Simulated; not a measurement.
**Ir2Pb2O7: gradients before and after relaxing the atoms**

Start: a Materials Project structure (computed, not necessarily an observed phase), taken as it stands.

Space group Fd-3m:1 (No. 227); a = 10.2971 Å.

```csv
site,Wyckoff,site symmetry,x,y,z
Ir,16c,.-3m,0.6250,0.3750,0.8750
Pb,16d,.-3m,0.1250,0.3750,0.8750
O9,48f,2.mm,0.5000,0.5000,0.2054
O21,8b,-43m,0.2500,0.2500,0.7500
```

One atom of each set is listed; the run and its k-mesh use a cell of 22 atoms with edges of 7.28, 7.28, 7.28 Å.

Computed with an electronic-structure code: DFT, PBE, plane waves and PAW, scalar-relativistic, 420 eV cutoff, Γ-centred 4×4×4 k-points, Fermi–Dirac smearing 0.01 eV.

The largest force at the start is 0.17 eV/Å. Relaxing the ions at fixed cell moves them by 0.017 Å at most (atom 9, O) and 0.013 Å rms.

```csv
site,moved (Å),first shell before,first shell after,V_zz before (10²¹ V/m²),η before
Ir,0.000,6 O at 2.00 Å,6 O at 1.99 Å,-3.84,0.00
Pb,0.000,8 O at 2.23–2.52 Å,8 O at 2.23–2.53 Å,-25.5,0.00
O9,0.017,"2 Ir at 2.00 Å, angle 131°","2 Ir at 1.99 Å, angle 132°",6.15,0.77
```

Question: How do the gradients change?

Answer: 

```tsv
site	V_zz after	η after	change of V_zz
Ir	-3.91	0.00	-0.07
Pb	-26.8	0.00	-1.29
O9	6.30	0.72	+0.15
```

The largest change of V_zz is on Pb, from -25.5 to -26.8. In per cent, |V_zz| changes by +2 on Ir, +5 on Pb, +3 on O (all sites that start above 0.5). Sites without a gradient aren't listed.

Spin–orbit coupling is left out, which by the program's warning shifts gradients at and beside heavy atoms such as Ir and Pb by some per cent, and by up to a factor of two.
Before: With a gap of 0.1 eV on this mesh, the gradients can still move by some per cent as the k-mesh gets denser.
After: At this cell the principal stresses reach 5 GPa in size with PBE, which can matter for small gradients. With a gap of 0.2 eV on this mesh, the gradients can still move by some per cent as the k-mesh gets denser.

Of two timed runs behind this (inputs of 22 atoms), the shorter took 19 s of wall time and the longer 33 s, on 4 threads of Arm Neoverse N1. Launch command: `dft run input.yaml --threads 4 --pin off --max-ram 8192MiB --backend cpu --events-out ev --progress --plain --runs-dir out`. The hosts were shared with other jobs. The program was a development build.
